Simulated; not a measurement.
## How much do the gradients of SiO₂ depend on the method?

Cell: a Materials Project structure (computed, not necessarily an observed phase), atoms as given.

Space group P3_221 (No. 154); a = 4.9166, c = 5.4316 Å, γ = 120.00°.

| site | Wyckoff | site symmetry | x | y | z |
| --- | --- | --- | --- | --- | --- |
| Si | 3a | .2. | 0.0000 | 0.4688 | 0.3333 |
| O | 6c | 1 | 0.1445 | 0.7314 | 0.5478 |

One atom of each set is listed.

First run. Method: Kohn–Sham DFT, PBE, plane waves and PAW, scalar-relativistic, 420 eV cutoff, Γ-centred 6×6×5 k-points, Fermi–Dirac smearing 0.01 eV.

```
site  V_zz (10²¹ V/m²)     η
  Si              0.80  0.60
   O              9.25  0.20
```

Second run. The same atoms and settings, except that the functional is r2SCAN and the cutoff is 500 eV.

(1) What does the second run give?

## Answers

(1) 

| site | V_zz | η | change of V_zz |
| --- | --- | --- | --- |
| Si | 0.77 | 0.62 | -0.03 |
| O | 9.10 | 0.20 | -0.15 |

The largest change of V_zz is on O, from 9.25 to 9.10. In per cent, |V_zz| changes by -4 on Si, -2 on O (all sites that start above 0.5).

For the first run: The calculated pressure of 6 GPa (PBE) comes partly from the unrelaxed atoms: it is 2.1 GPa once they are relaxed in the same cell. The largest force is 0.3 eV/Å, so the atoms aren't at the calculated equilibrium and relaxing them would move these values.

Time and hardware: 3 timed runs behind this (inputs of 9 atoms) needed 16 to 46 s of wall time each, on one thread of Arm Neoverse V1. Launch command: `dft run input.yaml --threads 1 --pin off --max-ram 3072MiB --backend cpu --events-out ev --progress --plain --runs-dir out`. The hosts were shared with other jobs. The program was a development build.
